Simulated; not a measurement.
# Ti3AlC: a trial structure relaxed

Aim: relax Ti3AlC from this start, structure listed in a database for this formula (Pm-3m, No. 221), and see where it ends.

Computed with an electronic-structure code (DFT PBE, scalar-relativistic, plane waves, PAW, unless a step's input says otherwise).

1 further run of the same task is left out (it didn't finish).

### Step 1. The starting structure

It takes space group Pm-3m (No. 221, cubic). Conventional cell: a = 4.170 Å, b = 4.170 Å, c = 4.170 Å, α = 90.00°, β = 90.00°, γ = 90.00°. Ti (site symmetry 4/mmm) is surrounded by 2 C at 2.08 Å. Al (site symmetry m-3m) has 12 Ti at 2.95 Å as nearest neighbours. C (site symmetry m-3m) has 6 Ti at 2.08 Å as nearest neighbours.

Structure file:

```
CELL_PARAMETERS angstrom
4.16994 0.00000 0.00000
0.00000 4.16994 0.00000
0.00000 0.00000 4.16994
ATOMIC_POSITIONS crystal
Ti 0.50000 0.50000 0.00000
Ti 0.50000 0.00000 0.50000
Ti 0.00000 0.50000 0.50000
Al 0.00000 0.00000 0.00000
C 0.50000 0.50000 0.50000
```

(A quick probe on a coarse mesh, which set the mesh and smearing, is not shown.)

### Step 3. Full relaxation

Contents of input.yaml:

```yaml
crystal:
  lattice:
    - [4.16993733, 0.0, 0.0]
    - [0.0, 4.16993733, 0.0]
    - [0.0, 0.0, 4.16993733]
  atoms:
    - { symbol: Ti, position: [0.5, 0.5, 0.0] }
    - { symbol: Ti, position: [0.5, 0.0, 0.5] }
    - { symbol: Ti, position: [0.0, 0.5, 0.5] }
    - { symbol: Al, position: [0.0, 0.0, 0.0] }
    - { symbol: C, position: [0.5, 0.5, 0.5] }
basis:
  ecutwfc: 420
kpoints:
  mp_grid: { grid: [10, 10, 10] }
hamiltonian:
  xc: pbe
scf:
  occupations: { method: gaussian, width: 0.1 }
output:
  forces: true
  stress: true
  eigenvalues: true
relax:
  adjacent_minimum: "off"
  f_tol: 0.01
  max_steps: 80
  cell: { stress_tol: 0.05 }
```

Command:

```bash
$ dft run input.yaml --threads 1 --pin off --max-ram 2560MiB --backend cpu --events-out ev --progress --plain --runs-dir out
```

Before running it: what results should come out?

As calculated:

Formation energies count from the elements, computed with the same settings in runs not shown here.

| quantity | value |
| --- | --- |
| cell | a = 4.179 Å, b = 4.179 Å, c = 4.179 Å, α = 90.00°, β = 90.00°, γ = 90.00° |
| space group | Pm-3m (No. 221) |
| volume | 14.59 Å³/atom |
| gap on the mesh | none (metal) |
| formation energy from the elements | -0.604 eV/atom |

**Reading.** The space group stayed Pm-3m, and from the first guess the volume went from 14.50 to 14.59 Å³/atom. With -0.60 eV/atom it lies under the elements, which doesn't yet make it stable against other compounds of them.
